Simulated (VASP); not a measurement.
**SnSeS: equation of state with PBEsol**

SnSeS:

```
Sn Se S
1.0
     3.73562    0.00000    0.00000
    -1.86781    3.23514    0.00000
     0.00000    0.00000    6.10212
Sn Se S
1 1 1
Direct
  0.33333 0.66667 0.00801
  0.00000 0.00000 0.74522
  0.66667 0.33333 0.24678
```

The cell comes from a database or a generator and needn't be the stable form of this composition.

- Program: VASP 6.6.1
- Task: equation of state
- Functional: PBEsol
- Potentials or basis: VASP PAW PBE potentials, release 64 (Sn_d, Se, S)
- Cutoff: 520 eV
- k mesh: 8 × 8 × 4
- Occupations: gaussian, width 0.02 eV
- Spin: no spin polarisation

```json
{
  "Equilibrium volume": "24.59 Å³/atom",
  "Bulk modulus at fixed shape and positions": "72 GPa",
  "Pressure derivative of the bulk modulus": "4.8 (rough: it moves with the points fitted)"
}
```

Energy against volume, from the lowest point:
```tsv
volume (Å³/atom)	energy (meV/atom)
23.599	9.69
24.090	2.36
24.582	0.00
25.074	2.09
25.565	8.13
```

All runs of the series together: 3.2 min on 1 thread of Intel(R) Xeon(R) Platinum 8259CL CPU @ 2.50GHz (Skylake/Cascade Lake), with other jobs on the host.

Caveat: the cell was scaled at fixed shape and fractional positions, which overstates the stiffness of a crystal with free parameters, most of all of layers and chains; the PAW data sets were made with another functional, which shifts forces and pressure a little; this functional lacks dispersion, which binds the layers, so the pressure and a relaxed spacing across them are unreliable.
